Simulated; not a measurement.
# Relaxation of SiO2

The start is SiO2, a database structure at a slightly changed volume. Where does it settle when we relax cell and atoms, and what is it like there?

Method: DFT, r2SCAN, no spin polarisation, plane waves, PAW.

### 1 The cell

Symmetry: P3_121, No. 152, trigonal system. The conventional cell has a = 4.594 Å, b = 4.594 Å, c = 5.202 Å, α = 90.00°, β = 90.00°, γ = 120.00°. Around O (site symmetry 1) lie 2 Si at 1.59 to 1.60 Å. Around Si (site symmetry 2) lie 4 O at 1.59 to 1.60 Å.

As a file:

```
O Si
1.0
     4.59419    0.00000    0.00000
    -2.29710    3.97869    0.00000
     0.00000    0.00000    5.20168
O Si
6 3
Direct
  0.40060 0.30520 0.24230
  0.69480 0.09540 0.57563
  0.90460 0.59940 0.90897
  0.30520 0.40060 0.75770
  0.09540 0.69480 0.42437
  0.59940 0.90460 0.09103
  0.44760 0.00000 0.33330
  0.00000 0.44760 0.66663
  0.55240 0.55240 0.99997
```

It starts from an earlier solution of the starting cell (checkpoint.read).

### 2 Relaxing

input.yaml

```yaml
crystal:
  lattice:
    - [4.59419574, 0.0, 0.0]
    - [-2.29709787, 3.97868579, 0.0]
    - [0.0, 0.0, 5.20167613]
  atoms:
    - { symbol: O, position: [0.4006, 0.3052, 0.2423] }
    - { symbol: O, position: [0.6948, 0.0954, 0.57563] }
    - { symbol: O, position: [0.9046, 0.5994, 0.90897] }
    - { symbol: O, position: [0.3052, 0.4006, 0.7577] }
    - { symbol: O, position: [0.0954, 0.6948, 0.42437] }
    - { symbol: O, position: [0.5994, 0.9046, 0.09103] }
    - { symbol: Si, position: [0.4476, 0.0, 0.3333] }
    - { symbol: Si, position: [0.0, 0.4476, 0.66663] }
    - { symbol: Si, position: [0.5524, 0.5524, 0.99997] }
  symmetry: { tolerance: 0.0003 }
kpoints:
  mp_grid: { grid: [6, 6, 5], shift: [0, 0, 0] }
magnetization:
  spin_polarized: false
scf:
  occupations: { method: gaussian, width: 0.1682 }
  lower_state_search: "off"
hamiltonian:
  pseudopotentials: { kind: paw }
  xc: r2scan
basis:
  ecutwfc: 500
  fft_grid_basis: typed
relax:
  max_steps: 40
  cell: { p_target: 0.0 }
  f_tol: 0.03
output:
  forces: true
  stress: true
  eigenvalues: true
  bader: true
  populations: true
  elf: true
  write_potential: true
  volumetric_format: npy
  dos:
    e_range: [-12, 8]
    de: 0.05
    projected: { site_lists: { O: [O], Si: [Si] } }
  write_density: true
checkpoint:
  read: saved_state
```

Run with:

```
dft run input.yaml --threads 2 --pin off --max-ram 2560MiB --backend cpu --events-out ev --progress --plain --runs-dir out
```

What it wrote, shortened:

```text
Warning: the atoms were moved onto the symmetric positions of the space group found under crystal.symmetry.tolerance 3.0e-4 (fractional; no operation is sought that the atoms, as they stand in a round, miss by more than twice it, and no atom is moved by as much as it), and the run uses [...]
Warning: RAYON_NUM_THREADS=2 ignored (pool sized by the plan → 2); use --threads N
[...]
Pseudopotentials: kind: paw
Pseudopotential: O, paw, valence charge 6, recommended cutoff 500 eV (meta_gga), O.paw
Pseudopotential: Si, paw, valence charge 4, recommended cutoff 500 eV (meta_gga), Si.paw
Functional definition: r2SCAN
[...]
Crystal: 9 atoms, lattice volume = 95.081 Å³
Basis set: ecut = 500 eV, 2461 PW (Γ), exchange–correlation on 144×144×160 points (64 copies of the dense FFT grid, shifted against one another)
Bands: 33, of which v1, the nominal top of the filled ones, is band 24 counted from 1 (23 counted from 0)
Symmetry: 6 space group operations
Space group: P3121 (ITA 152), of the structure as read, at distance tolerance 1.4e-3 Å
k-points: 27 of 180 (time reversal used)
[...]
SCF iter   1: F=-5339.744089 eV  HF=-5339.742723 eV  |F-HF|=1.37e-3  |Δ(HF+E_count)|=         —  Δρ=7.18e-4  dr2=5.34e-5  dr2_τ=4.08e-4  ethr=1.70e-7  ⟨swp⟩=3.4  Hψ=7311  notcnv=0
[...]
relax step   1: F+E_penalty+E_count = -5339.74410746 eV  Δ(F+E_penalty+E_count) = +0.000e0 eV  max|allowed force component| = 2.905e-1 eV/Å  Δτ_max = 0.0000 Å  P = +13.526 GPa  Ω = 95.081 Å³  (4 SCF iters, dr2 threshold 1.00e-7 eV, accepted)
[...]
relax step   4: F+E_penalty+E_count = -5340.23002357 eV  Δ(F+E_penalty+E_count) = -2.629e-2 eV  max|allowed force component| = 3.536e-1 eV/Å  Δτ_max = 0.1275 Å  P = +3.883 GPa  Ω = 111.751 Å³  energy of the carried Pulay correction = -7.648e-3 eV  (7 SCF iters, dr2 threshold 9.00e-7 eV, accepted)
[...]
relax step   5: F+E_penalty+E_count = -5340.28237520 eV  Δ(F+E_penalty+E_count) = -5.235e-2 eV  max|allowed force component| = 5.376e-2 eV/Å  Δτ_max = 0.0276 Å  P = +0.065 GPa  Ω = 113.681 Å³  energy of the carried Pulay correction = -8.455e-3 eV  (6 SCF iters, dr2 threshold 9.00e-7 eV, accepted)
[...]
```

### 3 More of the same log

The log, continued:

```text
iter 1 solved again at ethr=1.62e-6 eV; its pass at ethr=3.10e-3 eV (dr2=7.76e-4 eV) is discarded
SCF iter   1: F=-5340.282652 eV  HF=-5340.282927 eV  |F-HF|=2.76e-4  |Δ(HF+E_count)|=         —  Δρ=1.04e-3  dr2=8.65e-4  dr2_τ=1.05e-2  ethr=1.62e-6  ⟨swp⟩=3.3  Hψ=4633  notcnv=0
preconditioner: auto → Resta (q_TF=auto, 2.364 Å⁻¹)  ε∞=2.8  [insulator: Δε(μ)=6.606 eV  Ē_g=18.125 eV  σ=0.168 eV  W_gap=1.00  n_scr=22 (ndim 8)  ℏωp=24.1 eV  f_vac=0.111  D(μ)=0.00/eV (n_scr^D=0)  ε∞_Penn≈2.8]
SCF iter   2: F=-5340.282762 eV  HF=-5340.282863 eV  |F-HF|=1.01e-4  |Δ(HF+E_count)|=   6.42e-5  Δρ=5.98e-4  dr2=2.85e-4  dr2_τ=1.40e-5  ethr=1.62e-6  ⟨swp⟩=2.0  Hψ=1578  notcnv=0
SCF iter   3: F=-5340.282803 eV  HF=-5340.282803 eV  |F-HF|=2.45e-7  |Δ(HF+E_count)|=   5.99e-5  Δρ=1.45e-4  dr2=1.22e-5  dr2_τ=2.92e-6  ethr=5.93e-7  ⟨swp⟩=2.0  Hψ=1513  notcnv=0
SCF iter   4: F=-5340.282804 eV  HF=-5340.282803 eV  |F-HF|=1.04e-6  |Δ(HF+E_count)|=   2.74e-7  Δρ=5.46e-5  dr2=1.46e-6  dr2_τ=1.69e-7  ethr=2.54e-8  ⟨swp⟩=2.0  Hψ=1459  notcnv=0
SCF iter   5: F=-5340.282804 eV  HF=-5340.282804 eV  |F-HF|=1.63e-7  |Δ(HF+E_count)|=   1.45e-6  Δρ=1.73e-5  dr2=3.22e-7  dr2_τ=4.07e-8  ethr=3.76e-10  ⟨swp⟩=12.1  Hψ=7160  notcnv=0
SCF iter   6: F=-5340.282804 eV  HF=-5340.282804 eV  |F-HF|=3.46e-10  |Δ(HF+E_count)|=   7.17e-8  Δρ=3.28e-6  dr2=1.02e-8  dr2_τ=5.72e-10  ethr=3.76e-10  ⟨swp⟩=9.1  Hψ=5915  notcnv=0
SCF 6 converged in 6 iterations: F = -5340.282804 eV  dr2 = 1.02e-8
relax step   6: F+E_penalty+E_count = -5340.28280426 eV  Δ(F+E_penalty+E_count) = -4.291e-4 eV  max|allowed force component| = 3.064e-2 eV/Å  Δτ_max = 0.0057 Å  P = -0.013 GPa  Ω = 113.486 Å³  energy of the carried Pulay correction = -8.374e-3 eV  (6 SCF iters, dr2 threshold 1.81e-7 eV, accepted)
Crystal: 9 atoms, lattice volume = 113.404 Å³
iter 1 solved again at ethr=8.44e-8 eV; its pass at ethr=3.10e-3 eV (dr2=4.05e-5 eV) is discarded
SCF iter   1: F=-5340.282882 eV  HF=-5340.282859 eV  |F-HF|=2.23e-5  |Δ(HF+E_count)|=         —  Δρ=2.64e-4  dr2=4.89e-5  dr2_τ=6.73e-4  ethr=8.44e-8  ⟨swp⟩=2.9  Hψ=4535  notcnv=0
preconditioner: auto → Resta (q_TF=auto, 2.364 Å⁻¹)  ε∞=2.8  [insulator: Δε(μ)=6.606 eV  Ē_g=18.124 eV  σ=0.168 eV  W_gap=1.00  n_scr=22 (ndim 8)  ℏωp=24.2 eV  f_vac=0.111  D(μ)=0.00/eV (n_scr^D=0)  ε∞_Penn≈2.8]
SCF iter   2: F=-5340.282891 eV  HF=-5340.282895 eV  |F-HF|=4.43e-6  |Δ(HF+E_count)|=   3.56e-5  Δρ=1.52e-4  dr2=1.57e-5  dr2_τ=9.10e-7  ethr=8.44e-8  ⟨swp⟩=2.0  Hψ=1534  notcnv=0
SCF iter   3: F=-5340.282892 eV  HF=-5340.282893 eV  |F-HF|=2.61e-7  |Δ(HF+E_count)|=   2.36e-6  Δρ=4.29e-5  dr2=1.17e-6  dr2_τ=3.48e-7  ethr=3.26e-8  ⟨swp⟩=2.1  Hψ=1308  notcnv=0
SCF iter   4: F=-5340.282893 eV  HF=-5340.282893 eV  |F-HF|=7.60e-8  |Δ(HF+E_count)|=   1.25e-7  Δρ=1.50e-5  dr2=1.23e-7  dr2_τ=1.29e-8  ethr=2.43e-9  ⟨swp⟩=2.0  Hψ=1442  notcnv=0
SCF iter   5: F=-5340.282893 eV  HF=-5340.282893 eV  |F-HF|=1.13e-8  |Δ(HF+E_count)|=   1.11e-7  Δρ=5.23e-6  dr2=2.96e-8  dr2_τ=3.62e-9  ethr=1.22e-10  ⟨swp⟩=10.8  Hψ=6313  notcnv=0
SCF 7 converged in 5 iterations: F = -5340.282893 eV  dr2 = 2.96e-8
relax step   7: F+E_penalty+E_count = -5340.28289284 eV  Δ(F+E_penalty+E_count) = -8.858e-5 eV  max|allowed force component| = 4.549e-4 eV/Å  Δτ_max = 0.0015 Å  P = +0.005 GPa  Ω = 113.404 Å³  energy of the carried Pulay correction = -8.340e-3 eV  (5 SCF iters, dr2 threshold 5.87e-8 eV, accepted)
Initial wavefunctions: pseudopotential atomic-orbital guess (no wavefunctions were taken with the density)
iter 1 solved again at ethr=7.80e-8 eV; its pass at ethr=3.10e-3 eV (dr2=3.75e-5 eV) is discarded
SCF iter   1: F=-5340.290117 eV  HF=-5340.285112 eV  |F-HF|=5.00e-3  |Δ(HF+E_count)|=         —  Δρ=6.35e-4  dr2=1.54e-5  dr2_τ=3.77e-5  ethr=7.80e-8  ⟨swp⟩=3.6  Hψ=7645  notcnv=0
preconditioner: auto → Resta (q_TF=auto, 2.364 Å⁻¹)  ε∞=2.8  [insulator: Δε(μ)=6.610 eV  Ē_g=18.127 eV  σ=0.168 eV  W_gap=1.00  n_scr=22 (ndim 8)  ℏωp=24.2 eV  f_vac=0.111  D(μ)=0.00/eV (n_scr^D=0)  ε∞_Penn≈2.8]
SCF iter   2: F=-5340.290134 eV  HF=-5340.289645 eV  |F-HF|=4.89e-4  |Δ(HF+E_count)|=   4.53e-3  Δρ=3.23e-4  dr2=4.01e-6  dr2_τ=8.53e-5  ethr=3.21e-8  ⟨swp⟩=2.0  Hψ=1647  notcnv=0
SCF iter   3: F=-5340.290137 eV  HF=-5340.290132 eV  |F-HF|=4.40e-6  |Δ(HF+E_count)|=   4.87e-4  Δρ=4.15e-5  dr2=5.08e-7  dr2_τ=9.81e-7  ethr=8.35e-9  ⟨swp⟩=2.0  Hψ=1539  notcnv=0
SCF iter   4: F=-5340.290137 eV  HF=-5340.290137 eV  |F-HF|=3.39e-8  |Δ(HF+E_count)|=   4.64e-6  Δρ=4.05e-6  dr2=7.48e-9  dr2_τ=3.95e-9  ethr=1.06e-9  ⟨swp⟩=2.0  Hψ=1490  notcnv=0
SCF iter   5: F=-5340.290137 eV  HF=-5340.290137 eV  |F-HF|=2.39e-9  |Δ(HF+E_count)|=   3.62e-8  Δρ=1.25e-6  dr2=7.50e-10  dr2_τ=4.58e-10  ethr=1.56e-11  ⟨swp⟩=2.0  Hψ=1539  notcnv=0
SCF iter   6: F=-5340.290137 eV  HF=-5340.290137 eV  |F-HF|=5.28e-11  |Δ(HF+E_count)|=   2.48e-9  Δρ=1.40e-7  dr2=1.66e-11  dr2_τ=4.67e-12  ethr=1.00e-12  ⟨swp⟩=9.4  Hψ=4843  notcnv=0
SCF 8 converged in 6 iterations: F = -5340.290137 eV  dr2 = 1.66e-11
relax step   8: F+E_penalty+E_count = -5340.29013684 eV  Δ(F+E_penalty+E_count) = -7.244e-3 eV  max|allowed force component| = 4.517e-4 eV/Å  Δτ_max = 0.0000 Å  P = +0.058 GPa  Ω = 113.404 Å³  stress off target by 7.75e-2 GPa  SCF on the basis re-selected at this cell (its energy is not comparable with the rows above)  (6 SCF iters)
basis re-selected at this cell: Δ(F+E_penalty+E_count) = -7.244e-3 eV, ΔP = +0.053 GPa vs the last step (what re-selecting the basis moved, of the pressure what is left beyond the Pulay correction that the steps carried, after the strain that the cell walked since its last selection, with what the two solves' SCF thresholds leave and, on support functions, any second-order correction that the steps lacked; it is no measure of the basis error at this ecutwfc). This SCF's stress stands 7.75e-2 GPa from its target on what of the cell is left free (relax.cell.stress_tol is 5.00e-2 GPa) and its largest allowed force component is 4.52e-4 eV/Å (relax.f_tol is 3.00e-2 eV/Å): not within both, so this SCF does not close the relaxation
Crystal: 9 atoms, lattice volume = 113.552 Å³
iter 1 solved again at ethr=2.14e-7 eV; its pass at ethr=3.10e-3 eV (dr2=1.03e-4 eV) is discarded
SCF iter   1: F=-5340.290092 eV  HF=-5340.290002 eV  |F-HF|=8.94e-5  |Δ(HF+E_count)|=         —  Δρ=3.81e-4  dr2=1.08e-4  dr2_τ=1.57e-3  ethr=2.14e-7  ⟨swp⟩=3.1  Hψ=4708  notcnv=0
preconditioner: auto → Resta (q_TF=auto, 2.364 Å⁻¹)  ε∞=2.8  [insulator: Δε(μ)=6.595 eV  Ē_g=18.114 eV  σ=0.168 eV  W_gap=1.00  n_scr=22 (ndim 8)  ℏωp=24.1 eV  f_vac=0.111  D(μ)=0.00/eV (n_scr^D=0)  ε∞_Penn≈2.8]
SCF iter   2: F=-5340.290112 eV  HF=-5340.290121 eV  |F-HF|=8.60e-6  |Δ(HF+E_count)|=   1.19e-4  Δρ=2.24e-4  dr2=3.47e-5  dr2_τ=2.27e-6  ethr=2.14e-7  ⟨swp⟩=2.0  Hψ=1636  notcnv=0
SCF iter   3: F=-5340.290115 eV  HF=-5340.290115 eV  |F-HF|=7.34e-7  |Δ(HF+E_count)|=   5.40e-6  Δρ=6.75e-5  dr2=2.93e-6  dr2_τ=9.17e-7  ethr=7.23e-8  ⟨swp⟩=3.0  Hψ=1651  notcnv=0
SCF iter   4: F=-5340.290117 eV  HF=-5340.290116 eV  |F-HF|=1.59e-7  |Δ(HF+E_count)|=   1.08e-6  Δρ=2.39e-5  dr2=2.94e-7  dr2_τ=3.11e-8  ethr=6.10e-9  ⟨swp⟩=2.0  Hψ=1391  notcnv=0
SCF iter   5: F=-5340.290117 eV  HF=-5340.290117 eV  |F-HF|=5.86e-8  |Δ(HF+E_count)|=   2.36e-7  Δρ=1.67e-5  dr2=2.32e-7  dr2_τ=2.65e-8  ethr=6.13e-10  ⟨swp⟩=2.0  Hψ=1539  notcnv=0
SCF iter   6: F=-5340.290117 eV  HF=-5340.290117 eV  |F-HF|=1.48e-8  |Δ(HF+E_count)|=   1.04e-8  Δρ=5.45e-6  dr2=2.43e-8  dr2_τ=6.08e-10  ethr=4.84e-10  ⟨swp⟩=2.4  Hψ=1369  notcnv=0
SCF iter   7: F=-5340.290117 eV  HF=-5340.290117 eV  |F-HF|=1.28e-10  |Δ(HF+E_count)|=   9.16e-9  Δρ=5.77e-7  dr2=3.36e-10  dr2_τ=7.13e-12  ethr=3.13e-11  ⟨swp⟩=8.5  Hψ=5159  notcnv=0
SCF 9 converged in 7 iterations: F = -5340.290117 eV  dr2 = 3.36e-10
relax step   9: F+E_penalty+E_count = -5340.29011663 eV  Δ(F+E_penalty+E_count) = +2.021e-5 eV  max|allowed force component| = 8.647e-4 eV/Å  Δτ_max = 0.0022 Å  P = -0.003 GPa  Ω = 113.552 Å³  energy of the carried Pulay correction = -5.853e-5 eV  (7 SCF iters, dr2 threshold 1.50e-8 eV, accepted)
iter 1 solved again at ethr=7.10e-8 eV; its pass at ethr=3.10e-3 eV (dr2=3.41e-5 eV) is discarded
SCF iter   1: F=-5340.290180 eV  HF=-5340.290133 eV  |F-HF|=4.67e-5  |Δ(HF+E_count)|=         —  Δρ=5.59e-5  dr2=6.33e-8  dr2_τ=8.84e-9  ethr=7.10e-8  ⟨swp⟩=3.6  Hψ=7619  notcnv=0
preconditioner: auto → Resta (q_TF=auto, 2.364 Å⁻¹)  ε∞=2.8  [insulator: Δε(μ)=6.599 eV  Ē_g=18.118 eV  σ=0.168 eV  W_gap=1.00  n_scr=22 (ndim 8)  ℏωp=24.1 eV  f_vac=0.111  D(μ)=0.00/eV (n_scr^D=0)  ε∞_Penn≈2.8]
SCF iter   2: F=-5340.290180 eV  HF=-5340.290177 eV  |F-HF|=3.23e-6  |Δ(HF+E_count)|=   4.41e-5  Δρ=2.81e-5  dr2=1.60e-8  dr2_τ=5.23e-7  ethr=1.32e-10  ⟨swp⟩=2.4  Hψ=1581  notcnv=0
SCF iter   3: F=-5340.290180 eV  HF=-5340.290180 eV  |F-HF|=3.06e-10  |Δ(HF+E_count)|=   3.24e-6  Δρ=2.29e-7  dr2=1.61e-11  dr2_τ=2.42e-11  ethr=1.00e-12  ⟨swp⟩=8.9  Hψ=5895  notcnv=0
SCF 10 converged in 3 iterations: F = -5340.290180 eV  dr2 = 1.61e-11
relax step  10: F+E_penalty+E_count = -5340.29018038 eV  Δ(F+E_penalty+E_count) = -6.376e-5 eV  max|allowed force component| = 8.693e-4 eV/Å  Δτ_max = 0.0000 Å  P = -0.004 GPa  Ω = 113.552 Å³  stress off target by 5.92e-3 GPa  SCF on the basis re-selected at this cell (its energy is not comparable with the rows above)  (3 SCF iters)
basis re-selected at this cell: Δ(F+E_penalty+E_count) = -6.376e-5 eV, ΔP = -0.001 GPa vs the last step (what re-selecting the basis moved, of the pressure what is left beyond the Pulay correction that the steps carried, after the strain that the cell walked since its last selection, with what the two solves' SCF thresholds leave and, on support functions, any second-order correction that the steps lacked; it is no measure of the basis error at this ecutwfc). This SCF's stress stands 5.92e-3 GPa from its target on what of the cell is left free (relax.cell.stress_tol is 5.00e-2 GPa) and its largest allowed force component is 8.69e-4 eV/Å (relax.f_tol is 3.00e-2 eV/Å): within both
SCF converged after 3 iterations
Free energy (F): -5340.290180 eV
Harris-Foulkes:  -5340.290180 eV  (|F-HF|=3.06e-10)
Internal energy: -5340.290180 eV  (E = F + TS)
E sigma→0 (E₀):  -5340.290180 eV
Fermi energy:    5.345028 eV
--- Per-component energies (eV) ---
  E_band       = -241.777618
  E_kinetic    = 1215.410792
  E_local      = -2953.347280  (includes V_loc(G=0)·N_el)
  E_nonlocal   = 353.924176
  E_hartree    = 1062.773109
  E_xc         = -600.439940
  E_vxc        = -794.687317  (∫ρ·V_xc dr)
  E_paw        = -2525.583195  (= ΣΔE_a)
  E_vpaw       = -238.525089  (= ΣTr[D̂ρ^β])
  E_aug_tail   = 0.006436  (compensation charges beyond the density's cutoff)
  E_vtau       = 49.894349  (kinetic-family band-sum trace: ∫τ·v_τ [+ j·A + Jᵃ·Aᵃ] dr)
  E_ewald      = -1892.613336
  E_core_change = -0.420944  (= ΣΔE_core)
  E_smearing   = -0.000000  (= −TS)
  E_closure    = -0.000000  (closes the sum)
  Σ components = -5340.290180   (vs F -5340.290180, Δ=0.00e0)
--- Forces (eV/Å), atoms counted from 1 ---
  atom   1  O      0.00005286    -0.00006510    -0.00052555
  atom   2  O      0.00002995     0.00007833    -0.00052555
  atom   3  O     -0.00008281    -0.00001323    -0.00052555
  atom   4  O     -0.00008281     0.00001323     0.00052555
  atom   5  O      0.00005286     0.00006510     0.00052555
  atom   6  O      0.00002995    -0.00007833     0.00052555
  atom   7  Si     0.00086929    -0.00000000     0.00000000
  atom   8  Si    -0.00043464     0.00075283     0.00000000
  atom   9  Si    -0.00043464    -0.00075283    -0.00000000
  max |Σ_I F_I| component: 1.74e-17 eV/Å
--- Stress (GPa, compression-positive) ---
       -0.002903       0.000000      -0.000000
        0.000000      -0.002903      -0.000000
       -0.000000      -0.000000      -0.005924
  P = ⅓ Tr σ = -0.0039 GPa (-0.039 kbar)
--- Band table (eV; the first three rows and the last of 27) ---
  k-point 0: bands = ["-18.3224", "-16.8186", "-16.8186", "-16.1946", "-16.1702", "-16.1702", "-6.2382", "-6.2382", "-3.4223", "-3.3855", "-3.2157", "-3.2157", "-0.9241", "-0.9241", "-0.6897", "-0.4225", "0.5585", "0.5585", "0.5859", "1.0232", "1.0232", "1.3279", "1.7398", "1.7398", "8.6430", "12.1299", "12.1299", "12.6577", "12.6577", "13.9795", "14.6258", "15.2487", "15.6328"]
  k-point 1: bands = ["-18.2444", "-17.2519", "-16.4535", "-16.1943", "-16.1822", "-16.1569", "-6.8985", "-5.4182", "-3.5799", "-3.4598", "-3.4233", "-2.9086", "-1.0088", "-0.7335", "-0.6341", "-0.2920", "0.3747", "0.4777", "0.5573", "0.6497", "1.0048", "1.4304", "1.7782", "1.9216", "9.0441", "12.0492", "12.0839", "12.1735", "13.0415", "13.9367", "14.2123", "15.2495", "15.3412"]
  k-point 2: bands = ["-18.0192", "-17.6733", "-16.2413", "-16.1931", "-16.1896", "-16.1479", "-7.2675", "-4.6030", "-3.9596", "-3.5797", "-3.5508", "-2.6664", "-0.8506", "-0.6327", "-0.5832", "-0.0827", "0.1288", "0.1886", "0.3293", "0.5328", "0.8470", "1.6811", "1.9106", "1.9321", "10.0477", "11.2370", "11.8465", "12.3472", "13.0889", "13.4818", "14.4255", "14.8129", "14.8333"]
  k-point 26: bands = ["-17.7353", "-17.2256", "-17.0141", "-16.2789", "-16.2371", "-16.2096", "-5.9341", "-5.4460", "-4.5536", "-3.2316", "-2.9855", "-2.9635", "-1.2449", "-0.8060", "-0.7782", "0.0420", "0.0776", "0.0987", "0.9594", "0.9695", "1.1335", "1.3664", "1.4117", "1.6050", "11.9298", "12.3153", "12.6128", "13.0000", "13.0074", "13.0280", "13.9386", "14.0533", "14.5825"]
--- Relaxed structure (8 steps of the walk, 8 accepted, 2 SCFs on fresh bases) ---
  F+E_penalty+E_count = -5340.29018038 eV   max|allowed force component| = 8.693e-4 eV/Å   (the final SCF, on the basis selected at the relaxed cell)
  cell:  # Å, volume = 113.5523 Å³
    - [4.920223815735565, 0.0, 0.0]
    - [-2.4601119078677827, 4.261038816732204, -4.476977934426472e-33]
    - [0.0, -5.85313279765528e-33, 5.416213244889074]
  atoms:
    - { symbol: O, position: [0.41315804017907987, 0.2690941046346587, 0.21547268362221678] }
    - { symbol: O, position: [0.7309058953653413, 0.1440639355444212, 0.5488060169555502] }
    - { symbol: O, position: [0.8559360644555789, 0.5868419598209201, 0.8821393502888837] }
    - { symbol: O, position: [0.2690941046346587, 0.41315804017907987, 0.7845273163777834] }
    - { symbol: O, position: [0.14406393554442123, 0.7309058953653415, 0.4511939830444498] }
    - { symbol: O, position: [0.5868419598209202, 0.8559360644555788, 0.11786064971111643] }
    - { symbol: Si, position: [0.46892827788537816, -3.9664243423080986e-19, 0.33333333333333326] }
    - { symbol: Si, position: [8.326672684688674e-17, 0.46892827788537833, 0.6666666666666667] }
    - { symbol: Si, position: [0.5310717221146218, 0.5310717221146218, 1.0] }
--- Löwdin populations: 9 sites ---
  site symbol       q [e]
     0      O      6.8235
     1      O      6.8235
     2      O      6.8235
     3      O      6.8235
     4      O      6.8235
     5      O      6.8235
     6     Si      2.1373
     7     Si      2.1373
     8     Si      2.1373
  spilling = 0.013478 (of n_electrons = 48.000000)
--- Bader charges: 9 sites ---
  site symbol  charge [e]  shift [e]
     0      O     -1.6826     0.0046
     1      O     -1.6826     0.0046
     2      O     -1.6826     0.0046
     3      O     -1.6826     0.0046
     4      O     -1.6826     0.0046
     5      O     -1.6826     0.0046
     6     Si      3.3653     0.0093
     7     Si      3.3653     0.0093
     8     Si      3.3653     0.0093
  estimated error of the sums over rays = 4.9e-4 e
```

Wall time 5.4 min (2 threads, shared host); peak memory 0.56 GiB.

Step by step:

```csv
step,energy from step 1 (eV/cell),largest force component (eV/Å),pressure (GPa),volume (Å³)
1,0.0000,0.2905,13.53,95.08
2,-0.2860,0.1563,5.67,100.19
3,-0.4596,0.2559,-1.10,107.39
4,-0.4859,0.3536,3.88,111.75
5,-0.5383,0.0538,0.07,113.68
6,-0.5387,0.0306,-0.01,113.49
7,-0.5388,0.0005,0.01,113.40
8,-0.5460,0.0005,0.06,113.40
9,-0.5460,0.0009,0.00,113.55
10,-0.5461,0.0009,0.00,113.55
```

Step 1 is the start. Steps 8, 10 repeat the geometry before on a plane-wave basis chosen anew for that cell, so the energy can jump there without any move; the table keeps such jumps.

| input's cell | before | after | change |
| --- | --- | --- | --- |
| a (Å) | 4.594 | 4.920 | +7.1 % |
| b (Å) | 4.594 | 4.920 | +7.1 % |
| c (Å) | 5.202 | 5.416 | +4.1 % |
| volume (Å³/atom) | 10.56 | 12.62 | +19.4 % |

The largest move, 0.26 Å, apart from the change of the cell, is shared by several atoms, O1 among them.

### 4 Total and projected density of states

States per cell by energy window, from dos.tsv and pdos.tsv (tetrahedra; eV from the Fermi level):

```csv
from,to,total,O p,Si s,Si p
-11.0,-10.0,1.86,1.32,0.29,0.15
-10.0,-9.0,1.88,1.40,0.14,0.27
-9.0,-8.0,5.89,4.63,0.02,1.15
-8.0,-7.0,0.24,0.20,0.00,0.04
-7.0,-6.0,4.19,3.49,0.01,0.42
-6.0,-5.0,6.46,5.93,0.01,0.25
-5.0,-4.0,8.32,7.85,0.01,0.22
-4.0,-3.0,5.03,4.90,0.00,0.05
-3.0,-2.0,0.00,0.00,0.00,0.00
-2.0,-1.0,0.00,0.00,0.00,0.00
-1.0,0.0,0.00,0.00,0.00,0.00
0.0,1.0,0.00,0.00,0.00,0.00
1.0,2.0,0.00,0.00,0.00,0.00
2.0,3.0,0.00,0.00,0.00,0.00
3.0,4.0,0.08,0.00,0.04,0.01
4.0,5.0,0.46,0.03,0.17,0.11
5.0,6.0,1.04,0.09,0.30,0.33
6.0,7.0,3.04,0.23,0.45,1.33
```

On the mesh the valence top lies at -3.30 eV and the conduction bottom at 3.30 eV on this scale.

(Continued in part 2 of 2.)
